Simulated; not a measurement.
Crystal: LuSe.

```
Lu Se
1.0
     0.00000    2.78800    2.78800
     2.78800    0.00000    2.78800
     2.78800    2.78800    0.00000
Lu Se
1 1
Direct
  0.00000 0.00000 0.00000
  0.50000 0.50000 0.50000
```

| Property | Result |
| --- | --- |
| Program | unnamed code |
| Task | single point |
| Functional | PBE |
| Potentials or basis | built-in PAW |
| Cutoff | 420 eV (not typed: the program's choice for these potentials) |
| k mesh | 8 × 8 × 8 |
| Occupations | fermi-dirac, width 0.05 eV |
| Spin | no spin polarisation |

On this cell: pressure 3.1 GPa; largest force zero by symmetry; band gap on the k mesh none (metal or under the smearing width).

The same run follows on a disturbed copy (atoms moved at random, drawn with an rms of 0.05 Å):

```
Lu Se
1.0
     0.00000    2.78800    2.78800
     2.78800    0.00000    2.78800
     2.78800    2.78800    0.00000
Lu Se
1 1
Direct
  0.01550 0.00010 0.98664
  0.49845 0.50782 0.50102
```

Task: What does the disturbed cell give?

Result: The energy (extrapolated to zero smearing) moves by +8.3 meV/atom; pressure 3.3 GPa; largest force 0.497 eV/Å; band gap on the k mesh none (metal or under the smearing width).

Forces in eV/Å, atoms in the order of the input:
```
Lu   0.456 -0.054 -0.190
Se  -0.456  0.054  0.190
```

Stress tensor (GPa, compression positive):
```
 3.65  0.01  0.05
 0.01  3.09 -0.01
 0.05 -0.01  3.18
```

Cost: of two timed runs behind this (PBE single point; inputs of 2 atoms), the shorter needed 2 s of wall time and the longer 14 s, on 2 threads of AMD EPYC 7B13 (Zen 3). Launch command: `dft run input.yaml --threads 2 --pin off --max-ram 5120MiB --backend cpu --events-out ev --progress --plain --runs-dir out`. The hosts were shared with other jobs. The program was a development build.
